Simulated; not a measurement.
## LaN: the effect of functional

LaN:

```
La N
1.0
     4.36747    0.00000    0.00000
     0.00000    4.36747    0.00000
     0.00000    0.00000    3.67943
La N
2 2
Direct
  0.00000 0.50000 0.73851
  0.50000 0.00000 0.26149
  0.00000 0.00000 0.00000
  0.50000 0.50000 0.00000
```

The cell comes from a database or a generator and needn't be the stable form of this composition.

The cell isn't the ideal one: volume scaled by 0.94.

Alike in all runs:

* Program: an electronic-structure code
* Task: single point
* Potentials or basis: all-electron LAPW, scalar-relativistic
* Basis error allowed: 0.002 eV/atom
* k mesh: 6 × 6 × 7
* Occupations: fermi-dirac, width 0.05 eV
* Spin: no spin polarisation

Problem. One run gave: gap on the mesh 2.01 eV; pressure 7.0 GPa; largest force 0.82 eV/Å. Which functional did it use?
A. PBEsol
B. LDA
C. r2SCAN

Solution. C.

```tsv
functional	cutoff	gap on the mesh (eV)	pressure (GPa)	largest force (eV/Å)
LDA	244 eV (chosen from the basis error)	1.62	0.3	0.53
PBEsol	243 eV (chosen from the basis error)	1.61	3.0	0.63
r2SCAN	244 eV (chosen from the basis error)	2.01	7.0	0.82
```

Caveats: spin-orbit coupling is left out, which moves the levels of the heavy elements; an odd mesh through Γ misses points on the zone boundary, where band edges often lie.

Timing: 3 timed runs behind this (inputs of 4 atoms) needed 9.2 to 23 s of wall time each, on 4 threads of AMD EPYC 7R43 (Zen 3) or Intel Xeon at 2.5 GHz (Skylake/Cascade Lake). The hosts were shared, and the program was a development build.
